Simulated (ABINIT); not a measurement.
The system is AlP.

```
P Al
1.0
     0.00000    2.72550    2.72550
     2.72550    0.00000    2.72550
     2.72550    2.72550    0.00000
P Al
1 1
Direct
  0.75000 0.75000 0.75000
  0.00000 0.00000 0.00000
```

Base run:

| Item | Value |
| --- | --- |
| Program | ABINIT 10.8.3 (patched build) |
| Functional | r2SCAN |
| Potentials or basis | JTH PAW PBE v2.0 |
| Cutoff | 653 eV |
| k mesh | 8 × 8 × 8 |
| Occupations | fermi-dirac, width 0.05 eV |
| Spin | no spin polarisation |

Its results: band gap on the k mesh 1.92 eV, indirect (least direct gap 4.01 eV); pressure 1.1 GPa.

Q: The run is repeated on the same cell with these changes: functional from r2SCAN to PBEsol; cutoff from 653 eV to 544 eV; fine-grid cutoff from 1251.72 eV to 1088.46 eV. What comes out?

A: Band gap on the k mesh 1.42 eV, indirect (least direct gap 3.23 eV); pressure 1.2 GPa.

Caveats: the PAW data sets were made with another functional, which shifts forces and pressure a little.

Wall time of the runs with 2 atoms in the input: PBEsol band structure, 33 s; r2SCAN band structure, 2.8 min. They ran on one thread of Intel Xeon 6975P-C (Granite Rapids). Launch command: `abinit run.abi > log 2>&1`. Each time covers all that its run computed. The hosts were shared, so the times are rough.
